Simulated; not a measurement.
## LaOF, space group P4/nmm: a charge-density difference against the sublattices

Run with the DFT code, driven from Python.

Script `laof.py`:
```python
"""Density of LaOF less that of its sublattices."""

import warnings

import dft as az
import numpy as np

vectors0 = np.array([
    [4.091, 0.0, 0.0],
    [0.0, 4.091, 0.0],
    [0.0, 0.0, 5.852],
])
sites = [
    ("La", [0.0, 0.5, 0.778]),
    ("La", [0.5, 0.0, 0.222]),
    ("O", [0.0, 0.0, 0.5]),
    ("O", [0.5, 0.5, 0.5]),
    ("F", [0.0, 0.0, 0.0]),
    ("F", [0.5, 0.5, 0.0]),
]


def build(cell):
    crystal = az.Crystal(lattice=az.Lattice.of(cell))
    for symbol, position in sites:
        crystal = crystal.atom(symbol, position)
    return crystal

warnings.simplefilter("ignore", az.DeckWarning)

# same cell, cutoff and mesh for the crystal and its parts
def solve(crystal):
    return (
        crystal.calculation()
        .functional("pbe", dispersion="d3bj")
        .occupations("cold")
        .mixing("broyden", preconditioner="resta")
        .scf(max_iterations=80, extra_bands=6, lower_state_search="light")
        .basis(460, grid_basis="typed")
        .kpoints(4, 4, 3)
        .density()
        .run(threads=1)
    )


whole = solve(build(vectors0))
difference = whole.density().channels[0].density_e_per_ang3.copy()
binding = whole.report["free_energy_ev"]
for element in ["La", "O", "F"]:
    part = az.Crystal(lattice=az.Lattice.of(vectors0))
    for symbol, position in sites:
        if symbol == element:
            part = part.atom(symbol, position)
    alone = solve(part)
    difference -= alone.density().channels[0].density_e_per_ang3
    binding -= alone.report["free_energy_ev"]
    print(f"{element} sublattice: {alone.report['n_electrons']:g} electrons, {alone.report['n_iterations']} iterations")

voxel = abs(np.linalg.det(vectors0)) / difference.size
print(f"energy of the crystal less its unpolarised sublattices: {binding / len(sites):.4f} eV/atom")
print(f"net charge of the difference {difference.sum() * voxel:.5f} e, charge moved {0.5 * np.abs(difference).sum() * voxel:.3f} e")
print(f"extremes {difference.min():.4f} and {difference.max():.4f} e/A^3")
for (symbol, position) in sites:
    index = tuple(int(round(p * n)) % n for p, n in zip(position, difference.shape))
    print(f"  change of the pseudo-density at the grid point nearest {symbol}: {difference[index]:+.4f} e/A^3")
```

```console
$ python laof.py
La sublattice: 22 electrons, 7 iterations
O sublattice: 12 electrons, 6 iterations
F sublattice: 14 electrons, 7 iterations
energy of the crystal less its unpolarised sublattices: -5.3497 eV/atom
net charge of the difference -0.00000 e, charge moved 1.870 e
extremes -0.3669 and 0.3948 e/A^3
  change of the pseudo-density at the grid point nearest La: +0.0770 e/A^3
  change of the pseudo-density at the grid point nearest La: +0.0770 e/A^3
  change of the pseudo-density at the grid point nearest O: -0.0812 e/A^3
  change of the pseudo-density at the grid point nearest O: -0.0812 e/A^3
  change of the pseudo-density at the grid point nearest F: +0.1245 e/A^3
  change of the pseudo-density at the grid point nearest F: +0.1245 e/A^3
```

Reading the output:
- These settings explore the input space; cutoff and mesh may be short of convergence.
- Grid values close to the nuclei reflect the PAW or pseudopotential construction, not the all-electron fields.
- The structure is a deposited one; some such entries were measured under pressure or heat, so a shift against it needn't be the functional's error alone.
- Charge moved counts every rearrangement, bonding and polarisation too, and is no transfer between atoms; the bare sublattices are artificial references. Values near the nuclei depend on the potentials.
- Timing: 6.1 s on 1 thread of Arm Neoverse V2, with other jobs on the host, peak memory 0.41 GiB.

(Lines on the test bed's own set-up are left out of the output.)
